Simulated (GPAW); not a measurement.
The system is Ti.

```xyz
1
Lattice="-1.6410 1.6410 1.6410 1.6410 -1.6410 1.6410 1.6410 1.6410 -1.6410" Properties=species:S:1:pos:R:3 pbc="T T T"
Ti    0.0000    0.0000    0.0000
```

This isn't the form of Ti at room conditions, which is hcp.

```yaml
Program: GPAW 26.7.0
Task: relaxation of cell and atoms
Functional: PBE
Potentials_or_basis: GPAW PAW data sets (gpaw-data 1.2.1)
Cutoff: 600 eV
Basis: pw
k_mesh: 11 × 11 × 11
Occupations: fermi-dirac, width 0.05 eV
Spin: no spin polarisation
```

At the start: pressure -3.0 GPa; volume 17.68 Å³/atom.

Problem. How do energy, volume and symmetry change on relaxing?

Solution. Over 3 steps the energy falls by 2.5 meV/atom and the volume is 17.15 Å³/atom (-3.0 %); space group Im-3m (No. 229, to 0.05 Å).

The path:
```csv
step,energy change (eV),largest force (eV/Å),pressure (GPa),volume (Å³)
1,0.0000,0.0000,-3.04,17.68
2,-0.0023,0.0000,-1.61,17.42
3,-0.0025,0.0000,0.03,17.15
```

Final structure:
```
Ti
1.0
    -1.62463    1.62463    1.62463
     1.62463   -1.62463    1.62463
     1.62463    1.62463   -1.62463
Ti
1
Direct
  0.00000 0.00000 0.00000
```

Caveat: the real-space grid changes only in steps as the cell moves.

Time and hardware: the PBE cell relaxation behind this took 24 s of wall time on one thread of Arm Neoverse V1. The host was shared with other jobs, which can slow a run.
